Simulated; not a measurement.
The following input was run with an electronic-structure code.

```yaml
crystal:
  lattice:
    - [1.69365, -4.70395, 0.0]
    - [1.69365, 4.70395, 0.0]
    - [0.0, 0.0, 3.7587]
  atoms:
    - { symbol: Ni, position: [0.5788, 0.4212, 0.25] }
    - { symbol: Ni, position: [0.4212, 0.5788, 0.75] }
    - { symbol: Bi, position: [0.8586, 0.1414, 0.25] }
    - { symbol: Bi, position: [0.1414, 0.8586, 0.75] }
basis:
  ecutwfc: 420
kpoints:
  mp_grid: { grid: [6, 6, 6] }
hamiltonian:
  xc: pbe
scf:
  occupations: { method: gaussian, width: 0.1 }
output:
  forces: true
  stress: true
  eigenvalues: true
relax:
  adjacent_minimum: "off"
  f_tol: 0.05
  max_steps: 80
  cell: { stress_tol: 0.5 }
```

Launched with
```bash
dft run input.yaml --threads 1 --pin off --max-ram 2560MiB --backend cpu --events-out ev --progress --plain --runs-dir out
```

Computed with an electronic-structure code, DFT PBE, scalar-relativistic, plane waves, PAW.

From the run's log, abridged:

```
Pseudopotentials: kind: paw
Pseudopotential: Ni, paw, valence charge 18, recommended cutoff 420 eV (normal)
Pseudopotential: Bi, paw, valence charge 15, recommended cutoff 420 eV (normal)
Functional definition: PBE
Crystal: 4 atoms, lattice volume = 59.890 Å³
Basis set: ecut = 420 eV, 1183 PW (Γ), exchange–correlation on 72×72×54 points (8 copies of the dense FFT grid, shifted against one another)
Bands: 40, of which v1, the nominal top of the filled ones, is band 33 counted from 1 (32 counted from 0)
Symmetry: 8 space group operations
Space group: Cmcm (ITA 63), of the structure as read, at distance tolerance 3.9e-5 Å
k-points: 52 of 216
Initial density: superposition of atomic densities (neutral atoms: chi_scale 0, normalization atom), corrected by the library's trained network
Initial wavefunctions: pseudopotential atomic-orbital guess
Functional: x = pbe(κ = 0.804, μ = 0.21951497), c = pbe(β = 0.06672455)
SCF iter   1: F=—  HF=-36470.533740 eV  |F-HF|=—  |Δ(HF+E_count)|=         —  Δρ=5.99e-3  dr2=1.09e-2  ethr=1.77e-3  ⟨swp⟩=7.0  Hψ=8443  notcnv=0  defer=10
SCF iter   2: F=—  HF=-36470.533409 eV  |F-HF|=—  |Δ(HF+E_count)|=   3.31e-4  Δρ=2.01e-3  dr2=1.03e-3  ethr=1.65e-5  ⟨swp⟩=2.2  Hψ=4151  notcnv=0  defer=16
SCF iter   3: F=—  HF=-36470.533565 eV  |F-HF|=—  |Δ(HF+E_count)|=   1.56e-4  Δρ=8.49e-4  dr2=2.52e-4  ethr=1.56e-6  ⟨swp⟩=1.2  Hψ=2054  notcnv=0  defer=16
SCF iter   4: F=—  HF=-36470.533593 eV  |F-HF|=—  |Δ(HF+E_count)|=   2.74e-5  Δρ=2.38e-4  dr2=3.16e-5  ethr=3.83e-7  ⟨swp⟩=2.1  Hψ=2562  notcnv=0  defer=16
SCF iter   5: F=—  HF=-36470.533603 eV  |F-HF|=—  |Δ(HF+E_count)|=   1.05e-5  Δρ=6.76e-5  dr2=2.68e-6  ethr=4.79e-8  ⟨swp⟩=1.4  Hψ=2230  notcnv=0  defer=16
SCF iter   6: F=-36470.533603 eV  HF=-36470.533603 eV  |F-HF|=6.18e-8  |Δ(HF+E_count)|=   2.66e-7  Δρ=1.31e-5  dr2=8.99e-8  ethr=1.52e-10  ⟨swp⟩=8.4  Hψ=12193  notcnv=0
SCF 1 converged in 6 iterations: F = -36470.533603 eV  dr2 = 8.99e-8
relax step   1: F+E_penalty+E_count = -36470.53360283 eV  Δ(F+E_penalty+E_count) = +0.000e0 eV  max|allowed force component| = 4.193e-1 eV/Å  Δτ_max = 0.0000 Å  P = +42.866 GPa  Ω = 59.890 Å³  (6 SCF iters, dr2 threshold 1.00e-7 eV, accepted)
Crystal: 4 atoms, lattice volume = 68.091 Å³
Basis set: ecut = 420 eV, 1321 PW (Γ), exchange–correlation on 72×72×54 points (8 copies of the dense FFT grid, shifted against one another)
Initial density: handed on by an earlier stage of this run
Initial wavefunctions: those handed on with the density
SCF iter   1: F=—  HF=-36472.048414 eV  |F-HF|=—  |Δ(HF+E_count)|=         —  Δρ=3.33e-2  dr2=8.55e-1  ethr=1.24e-3  ⟨swp⟩=1.2  Hψ=12279  notcnv=0
SCF iter   2: F=—  HF=-36471.981254 eV  |F-HF|=—  |Δ(HF+E_count)|=   6.72e-2  Δρ=1.32e-2  dr2=2.20e-1  ethr=1.24e-3  ⟨swp⟩=2.0  Hψ=2428  notcnv=0
SCF iter   3: F=—  HF=-36471.947809 eV  |F-HF|=—  |Δ(HF+E_count)|=   3.34e-2  Δρ=6.82e-3  dr2=4.65e-2  ethr=3.33e-4  ⟨swp⟩=1.9  Hψ=2595  notcnv=0  defer=8
SCF iter   4: F=—  HF=-36471.941747 eV  |F-HF|=—  |Δ(HF+E_count)|=   6.06e-3  Δρ=1.77e-3  dr2=1.55e-3  ethr=7.05e-5  ⟨swp⟩=1.4  Hψ=2580  notcnv=0  defer=8
SCF iter   5: F=—  HF=-36471.941472 eV  |F-HF|=—  |Δ(HF+E_count)|=   2.75e-4  Δρ=2.78e-4  dr2=5.33e-5  ethr=2.35e-6  ⟨swp⟩=2.0  Hψ=2881  notcnv=0  defer=8
SCF iter   6: F=—  HF=-36471.941488 eV  |F-HF|=—  |Δ(HF+E_count)|=   1.56e-5  Δρ=8.69e-5  dr2=9.11e-6  ethr=8.08e-8  ⟨swp⟩=2.0  Hψ=3391  notcnv=0  defer=8
SCF iter   7: F=—  HF=-36471.941487 eV  |F-HF|=—  |Δ(HF+E_count)|=   8.83e-7  Δρ=4.05e-5  dr2=1.29e-6  ethr=1.38e-8  ⟨swp⟩=2.1  Hψ=3040  notcnv=0  defer=8
SCF iter   8: F=-36471.941487 eV  HF=-36471.941487 eV  |F-HF|=2.92e-8  |Δ(HF+E_count)|=   1.64e-7  Δρ=7.27e-6  dr2=4.24e-8  ethr=6.06e-10  ⟨swp⟩=9.7  Hψ=10702  notcnv=0
SCF 2 converged in 8 iterations: F = -36471.941487 eV  dr2 = 4.24e-8
relax step   2: F+E_penalty+E_count = -36471.94148668 eV  Δ(F+E_penalty+E_count) = -1.408e0 eV  max|allowed force component| = 1.177e-1 eV/Å  Δτ_max = 0.0146 Å  P = +15.347 GPa  Ω = 68.091 Å³  energy of the carried Pulay correction = -4.399e-3 eV  (8 SCF iters, dr2 threshold 4.00e-7 eV, accepted)
Crystal: 4 atoms, lattice volume = 73.759 Å³
Basis set: ecut = 420 eV, 1419 PW (Γ), exchange–correlation on 72×72×54 points (8 copies of the dense FFT grid, shifted against one another)
SCF iter   1: F=—  HF=-36472.307624 eV  |F-HF|=—  |Δ(HF+E_count)|=         —  Δρ=1.98e-2  dr2=3.35e-1  ethr=4.87e-4  ⟨swp⟩=1.6  Hψ=11237  notcnv=0
SCF iter   2: F=—  HF=-36472.282513 eV  |F-HF|=—  |Δ(HF+E_count)|=   2.51e-2  Δρ=7.81e-3  dr2=8.47e-2  ethr=4.87e-4  ⟨swp⟩=2.0  Hψ=2249  notcnv=0
SCF iter   3: F=—  HF=-36472.270739 eV  |F-HF|=—  |Δ(HF+E_count)|=   1.18e-2  Δρ=3.59e-3  dr2=1.52e-2  ethr=1.28e-4  ⟨swp⟩=1.4  Hψ=2110  notcnv=0
SCF iter   4: F=—  HF=-36472.268858 eV  |F-HF|=—  |Δ(HF+E_count)|=   1.88e-3  Δρ=1.22e-3  dr2=7.33e-4  ethr=2.31e-5  ⟨swp⟩=2.0  Hψ=2769  notcnv=0
SCF iter   5: F=—  HF=-36472.268760 eV  |F-HF|=—  |Δ(HF+E_count)|=   9.81e-5  Δρ=1.66e-4  dr2=2.69e-5  ethr=1.11e-6  ⟨swp⟩=2.0  Hψ=3523  notcnv=0  defer=1
SCF iter   6: F=—  HF=-36472.268729 eV  |F-HF|=—  |Δ(HF+E_count)|=   3.13e-5  Δρ=6.40e-5  dr2=4.31e-6  ethr=4.08e-8  ⟨swp⟩=2.1  Hψ=3378  notcnv=0  defer=1
SCF iter   7: F=—  HF=-36472.268729 eV  |F-HF|=—  |Δ(HF+E_count)|=   3.06e-7  Δρ=2.82e-5  dr2=6.69e-7  ethr=6.54e-9  ⟨swp⟩=2.1  Hψ=2992  notcnv=0  defer=1
SCF iter   8: F=-36472.268729 eV  HF=-36472.268729 eV  |F-HF|=4.01e-8  |Δ(HF+E_count)|=   7.17e-8  Δρ=8.82e-6  dr2=4.34e-8  ethr=6.06e-10  ⟨swp⟩=7.8  Hψ=9965  notcnv=0
SCF 3 converged in 8 iterations: F = -36472.268729 eV  dr2 = 4.34e-8
relax step   3: F+E_penalty+E_count = -36472.26872858 eV  Δ(F+E_penalty+E_count) = -3.272e-1 eV  max|allowed force component| = 9.921e-2 eV/Å  Δτ_max = 0.0138 Å  P = +4.111 GPa  Ω = 73.759 Å³  energy of the carried Pulay correction = -7.126e-3 eV  (8 SCF iters, dr2 threshold 4.00e-7 eV, accepted)
Crystal: 4 atoms, lattice volume = 77.349 Å³
Basis set: ecut = 420 eV, 1507 PW (Γ), exchange–correlation on 72×72×54 points (8 copies of the dense FFT grid, shifted against one another)
SCF iter   1: F=—  HF=-36472.314005 eV  |F-HF|=—  |Δ(HF+E_count)|=         —  Δρ=1.11e-2  dr2=1.03e-1  ethr=1.68e-4  ⟨swp⟩=2.0  Hψ=10642  notcnv=0
SCF iter   2: F=—  HF=-36472.304554 eV  |F-HF|=—  |Δ(HF+E_count)|=   9.45e-3  Δρ=4.65e-3  dr2=2.57e-2  ethr=1.56e-4  ⟨swp⟩=1.6  Hψ=2125  notcnv=0
SCF iter   3: F=—  HF=-36472.300695 eV  |F-HF|=—  |Δ(HF+E_count)|=   3.86e-3  Δρ=1.33e-3  dr2=2.43e-3  ethr=3.89e-5  ⟨swp⟩=1.0  Hψ=2088  notcnv=0
SCF iter   4: F=—  HF=-36472.300332 eV  |F-HF|=—  |Δ(HF+E_count)|=   3.63e-4  Δρ=4.52e-4  dr2=1.14e-4  ethr=3.68e-6  ⟨swp⟩=2.1  Hψ=3390  notcnv=0
SCF iter   5: F=—  HF=-36472.300286 eV  |F-HF|=—  |Δ(HF+E_count)|=   4.63e-5  Δρ=8.01e-5  dr2=8.28e-6  ethr=1.73e-7  ⟨swp⟩=2.0  Hψ=2978  notcnv=0
SCF iter   6: F=—  HF=-36472.300286 eV  |F-HF|=—  |Δ(HF+E_count)|=   2.90e-8  Δρ=2.37e-5  dr2=8.14e-7  ethr=1.25e-8  ⟨swp⟩=2.0  Hψ=3355  notcnv=0
SCF iter   7: F=-36472.300286 eV  HF=-36472.300286 eV  |F-HF|=4.13e-8  |Δ(HF+E_count)|=   6.76e-8  Δρ=8.96e-6  dr2=9.35e-8  ethr=6.06e-10  ⟨swp⟩=7.0  Hψ=9953  notcnv=0
SCF 4 converged in 7 iterations: F = -36472.300286 eV  dr2 = 9.35e-8
relax step   4: F+E_penalty+E_count = -36472.30028570 eV  Δ(F+E_penalty+E_count) = -3.156e-2 eV  max|allowed force component| = 7.363e-2 eV/Å  Δτ_max = 0.0223 Å  P = -1.173 GPa  Ω = 77.349 Å³  energy of the carried Pulay correction = -8.738e-3 eV  (7 SCF iters, dr2 threshold 4.00e-7 eV, accepted)
Crystal: 4 atoms, lattice volume = 76.539 Å³
Basis set: ecut = 420 eV, 1479 PW (Γ), exchange–correlation on 72×72×54 points (8 copies of the dense FFT grid, shifted against one another)
SCF iter   1: F=—  HF=-36472.304717 eV  |F-HF|=—  |Δ(HF+E_count)|=         —  Δρ=2.66e-3  dr2=6.17e-3  ethr=8.83e-6  ⟨swp⟩=1.5  Hψ=9712  notcnv=0
SCF iter   2: F=—  HF=-36472.304239 eV  |F-HF|=—  |Δ(HF+E_count)|=   4.79e-4  Δρ=9.78e-4  dr2=1.43e-3  ethr=8.83e-6  ⟨swp⟩=1.0  Hψ=2080  notcnv=0
SCF iter   3: F=—  HF=-36472.304049 eV  |F-HF|=—  |Δ(HF+E_count)|=   1.89e-4  Δρ=3.86e-4  dr2=2.37e-4  ethr=2.17e-6  ⟨swp⟩=1.5  Hψ=2118  notcnv=0
SCF iter   4: F=—  HF=-36472.304011 eV  |F-HF|=—  |Δ(HF+E_count)|=   3.86e-5  Δρ=1.62e-4  dr2=1.34e-5  ethr=3.59e-7  ⟨swp⟩=1.8  Hψ=2734  notcnv=0
SCF iter   5: F=—  HF=-36472.304010 eV  |F-HF|=—  |Δ(HF+E_count)|=   9.53e-7  Δρ=2.20e-5  dr2=5.12e-7  ethr=2.04e-8  ⟨swp⟩=2.0  Hψ=2849  notcnv=0
SCF iter   6: F=-36472.304010 eV  HF=-36472.304010 eV  |F-HF|=4.67e-8  |Δ(HF+E_count)|=   1.14e-8  Δρ=1.06e-5  dr2=8.74e-8  ethr=6.06e-10  ⟨swp⟩=6.6  Hψ=9468  notcnv=0
SCF 5 converged in 6 iterations: F = -36472.304010 eV  dr2 = 8.74e-8
relax step   5: F+E_penalty+E_count = -36472.30400983 eV  Δ(F+E_penalty+E_count) = -3.724e-3 eV  max|allowed force component| = 1.934e-2 eV/Å  Δτ_max = 0.0032 Å  P = -0.024 GPa  Ω = 76.539 Å³  energy of the carried Pulay correction = -8.382e-3 eV  (6 SCF iters, dr2 threshold 4.00e-7 eV, accepted)
Basis set: ecut = 420 eV, 1479 PW (Γ), exchange–correlation on 80×80×60 points (8 copies of the dense FFT grid, shifted against one another)
Initial wavefunctions: pseudopotential atomic-orbital guess (no wavefunctions were taken with the density)
SCF iter   1: F=—  HF=-36472.308342 eV  |F-HF|=—  |Δ(HF+E_count)|=         —  Δρ=2.81e-3  dr2=1.63e-4  ethr=4.02e-7  ⟨swp⟩=3.0  Hψ=13934  notcnv=0
SCF iter   2: F=—  HF=-36472.322415 eV  |F-HF|=—  |Δ(HF+E_count)|=   1.41e-2  Δρ=1.67e-3  dr2=4.17e-4  ethr=2.47e-7  ⟨swp⟩=2.0  Hψ=3795  notcnv=0
SCF iter   3: F=—  HF=-36472.326942 eV  |F-HF|=—  |Δ(HF+E_count)|=   4.53e-3  Δρ=4.19e-4  dr2=4.81e-5  ethr=2.47e-7  ⟨swp⟩=1.0  Hψ=2080  notcnv=0
SCF iter   4: F=—  HF=-36472.327161 eV  |F-HF|=—  |Δ(HF+E_count)|=   2.19e-4  Δρ=5.24e-5  dr2=4.01e-7  ethr=7.29e-8  ⟨swp⟩=2.0  Hψ=2599  notcnv=0
SCF iter   5: F=—  HF=-36472.327158 eV  |F-HF|=—  |Δ(HF+E_count)|=   3.69e-6  Δρ=1.20e-5  dr2=3.19e-8  ethr=6.08e-10  ⟨swp⟩=2.0  Hψ=3796  notcnv=0
SCF iter   6: F=—  HF=-36472.327158 eV  |F-HF|=—  |Δ(HF+E_count)|=   2.40e-7  Δρ=3.17e-6  dr2=6.02e-9  ethr=6.06e-12  ⟨swp⟩=5.4  Hψ=8523  notcnv=0
SCF iter   7: F=-36472.327158 eV  HF=-36472.327158 eV  |F-HF|=2.47e-10  |Δ(HF+E_count)|=   2.91e-9  Δρ=9.07e-7  dr2=5.51e-10  ethr=6.06e-12  ⟨swp⟩=4.0  Hψ=6645  notcnv=0
SCF 6 converged in 7 iterations: F = -36472.327158 eV  dr2 = 5.51e-10
Crystal: 4 atoms, lattice volume = 77.092 Å³
Basis set: ecut = 420 eV, 1487 PW (Γ), exchange–correlation on 80×80×60 points (8 copies of the dense FFT grid, shifted against one another)
SCF iter   1: F=—  HF=-36472.329212 eV  |F-HF|=—  |Δ(HF+E_count)|=         —  Δρ=1.62e-3  dr2=2.05e-3  ethr=3.05e-6  ⟨swp⟩=1.6  Hψ=9648  notcnv=0
SCF iter   2: F=—  HF=-36472.329024 eV  |F-HF|=—  |Δ(HF+E_count)|=   1.88e-4  Δρ=6.79e-4  dr2=5.08e-4  ethr=3.05e-6  ⟨swp⟩=1.0  Hψ=2080  notcnv=0
SCF iter   3: F=—  HF=-36472.328940 eV  |F-HF|=—  |Δ(HF+E_count)|=   8.39e-5  Δρ=2.29e-4  dr2=5.92e-5  ethr=7.70e-7  ⟨swp⟩=1.0  Hψ=2080  notcnv=0
SCF iter   4: F=—  HF=-36472.328939 eV  |F-HF|=—  |Δ(HF+E_count)|=   5.45e-7  Δρ=7.26e-5  dr2=2.89e-6  ethr=8.97e-8  ⟨swp⟩=2.1  Hψ=2643  notcnv=0
SCF iter   5: F=-36472.328939 eV  HF=-36472.328939 eV  |F-HF|=7.75e-8  |Δ(HF+E_count)|=   4.27e-7  Δρ=1.52e-5  dr2=1.99e-7  ethr=4.39e-9  ⟨swp⟩=2.3  Hψ=3191  notcnv=0
SCF iter   6: F=-36472.328939 eV  HF=-36472.328939 eV  |F-HF|=1.17e-8  |Δ(HF+E_count)|=   7.12e-9  Δρ=4.56e-6  dr2=2.52e-8  ethr=3.02e-10  ⟨swp⟩=3.0  Hψ=8159  notcnv=0
SCF 7 converged in 6 iterations: F = -36472.328939 eV  dr2 = 2.52e-8
relax step   7: F+E_penalty+E_count = -36472.32893904 eV  Δ(F+E_penalty+E_count) = -1.781e-3 eV  max|allowed force component| = 1.224e-2 eV/Å  Δτ_max = 0.0045 Å  P = +0.094 GPa  Ω = 77.092 Å³  energy of the carried Pulay correction = -1.780e-4 eV  (6 SCF iters, dr2 threshold 4.00e-7 eV, accepted)
SCF iter   1: F=—  HF=-36472.328934 eV  |F-HF|=—  |Δ(HF+E_count)|=         —  Δρ=2.07e-4  dr2=7.14e-7  ethr=2.58e-7  ⟨swp⟩=3.1  Hψ=14096  notcnv=0
SCF iter   2: F=—  HF=-36472.329072 eV  |F-HF|=—  |Δ(HF+E_count)|=   1.38e-4  Δρ=1.05e-4  dr2=1.95e-7  ethr=1.08e-9  ⟨swp⟩=2.0  Hψ=3335  notcnv=0
SCF iter   3: F=—  HF=-36472.329115 eV  |F-HF|=—  |Δ(HF+E_count)|=   4.31e-5  Δρ=2.67e-6  dr2=4.48e-9  ethr=2.95e-10  ⟨swp⟩=1.0  Hψ=2080  notcnv=0
SCF iter   4: F=-36472.329115 eV  HF=-36472.329115 eV  |F-HF|=4.51e-10  |Δ(HF+E_count)|=   6.12e-9  Δρ=8.43e-7  dr2=1.20e-9  ethr=6.80e-12  ⟨swp⟩=2.0  Hψ=3218  notcnv=0
SCF iter   5: F=-36472.329115 eV  HF=-36472.329115 eV  |F-HF|=1.24e-10  |Δ(HF+E_count)|=  1.16e-10  Δρ=3.70e-7  dr2=1.30e-10  ethr=1.83e-12  ⟨swp⟩=2.1  Hψ=2662  notcnv=0
SCF iter   6: F=-36472.329115 eV  HF=-36472.329115 eV  |F-HF|=7.28e-12  |Δ(HF+E_count)|=  2.91e-11  Δρ=1.43e-7  dr2=1.06e-11  ethr=1.00e-12  ⟨swp⟩=2.1  Hψ=6113  notcnv=0
SCF 8 converged in 6 iterations: F = -36472.329115 eV  dr2 = 1.06e-11
SCF converged after 6 iterations
Free energy (F): -36472.329115 eV
Harris-Foulkes:  -36472.329115 eV  (|F-HF|=7.28e-12)
Internal energy: -36472.316973 eV  (E = F + TS)
E sigma→0 (E₀):  -36472.323044 eV
Entropy (-TS):   -0.012142 eV (-3.035 meV/atom)
Fermi energy:    14.900017 eV
--- Per-component energies (eV) ---
  E_band       = -742.240426
  E_kinetic    = 1176.094541
  E_local      = -11346.329713  (includes V_loc(G=0)·N_el)
  E_nonlocal   = 2408.414174
  E_hartree    = 4589.024132
  E_xc         = -470.800893
  E_vxc        = -505.642250  (∫ρ·V_xc dr)
  E_paw        = -24602.580331  (= ΣΔE_a)
  E_vpaw       = -1652.825358  (= ΣTr[D̂ρ^β])
  E_aug_tail   = 0.000118  (compensation charges beyond the density's cutoff)
  E_ewald      = -8226.139001
  E_smearing   = -0.012142  (= −TS)
--- Forces (eV/Å), atoms counted from 1 ---
  atom   1  Ni     0.00000000     0.01067565     0.00000000
  atom   2  Ni     0.00000000    -0.01067565     0.00000000
  atom   3  Bi     0.00000000     0.01220177     0.00000000
  atom   4  Bi     0.00000000    -0.01220177     0.00000000
--- Stress (GPa, compression-positive) ---
        0.159432       0.000000       0.000000
        0.000000       0.015791       0.000000
        0.000000       0.000000       0.086615
  P = ⅓ Tr σ = 0.0873 GPa (0.873 kbar)
--- Band table (eV; the first three rows and the last of 52) ---
  k-point 0: bands = ["-87.8400", "-87.8309", "-48.2992", "-48.2945", "-48.2707", "-48.2393", "-48.2342", "-48.2301", "-8.0412", "-8.0165", "-7.9828", "-7.9820", "-7.9583", "-7.9525", "-7.9242", "-7.9165", "-7.9137", "-7.8507", "1.4161", "5.0292", "9.8399", "12.3928", "12.6804", "12.7257", "12.8167", "12.9491", "13.0906", "13.1326", "13.5633", "13.6769", "13.8954", "14.3231", "15.2050", "15.8603", "16.7269", "17.8553", "17.9462", "18.7647", "20.6101", "22.2889"]
  k-point 1: bands = ["-87.8394", "-87.8315", "-48.2999", "-48.2972", "-48.2660", "-48.2387", "-48.2356", "-48.2308", "-8.0412", "-8.0005", "-7.9857", "-7.9730", "-7.9697", "-7.9670", "-7.9159", "-7.9106", "-7.9038", "-7.8622", "1.6452", "4.8752", "10.0867", "11.2658", "12.5415", "12.7005", "12.7250", "12.9675", "13.1672", "13.4229", "13.4280", "13.6425", "13.8226", "14.2379", "15.8752", "15.9463", "16.3791", "16.9315", "18.6783", "19.2791", "20.7061", "23.5202"]
  k-point 2: bands = ["-87.8377", "-87.8332", "-48.3014", "-48.3008", "-48.2566", "-48.2400", "-48.2370", "-48.2324", "-8.0332", "-7.9967", "-7.9855", "-7.9844", "-7.9655", "-7.9515", "-7.9184", "-7.8946", "-7.8911", "-7.8902", "2.3047", "4.2757", "10.5285", "10.7489", "12.3474", "12.4130", "12.6016", "12.6238", "12.8171", "13.1680", "13.5714", "13.7280", "13.8127", "14.0417", "14.9796", "15.4524", "17.4516", "17.5392", "19.5575", "19.9511", "21.9143", "22.1466"]
  k-point 51: bands = ["-87.8355", "-87.8355", "-48.3023", "-48.3023", "-48.2472", "-48.2472", "-48.2347", "-48.2347", "-8.0069", "-8.0069", "-7.9666", "-7.9666", "-7.9506", "-7.9506", "-7.9149", "-7.9149", "-7.9135", "-7.9135", "3.6323", "3.6323", "8.4610", "8.4610", "12.5517", "12.5517", "12.9155", "12.9155", "13.0236", "13.0236", "13.7396", "13.7396", "14.2232", "14.2232", "17.3467", "17.3467", "18.0970", "18.0970", "19.6337", "19.6337", "22.4828", "22.4828"]
--- Relaxed structure (6 steps of the walk, 6 accepted, 2 SCFs on fresh bases) ---
  F+E_penalty+E_count = -36472.32911498 eV   max|allowed force component| = 1.220e-2 eV/Å   (the final SCF, on the basis selected at the relaxed cell)
  cell:  # Å, volume = 77.0923 Å³
    - [1.86841027, -5.05304498, 0.0]
    - [1.86841027, 5.05304498, 0.0]
    - [0.0, 0.0, 4.08277407]
  atoms:
    - { symbol: Ni, position: [0.57415937, 0.42584062, 0.25] }
    - { symbol: Ni, position: [0.42584062, 0.57415937, 0.75000000] }
    - { symbol: Bi, position: [0.86019548, 0.13980451, 0.25] }
    - { symbol: Bi, position: [0.13980451, 0.86019548, 0.75000000] }
```

The relaxation met its thresholds.

It took 60 s on 1 thread of Arm Neoverse V2 (shared host), peak memory 0.45 GiB.

The k mesh is coarse. Spin–orbit coupling is left out, which can shift energies with elements as heavy as these.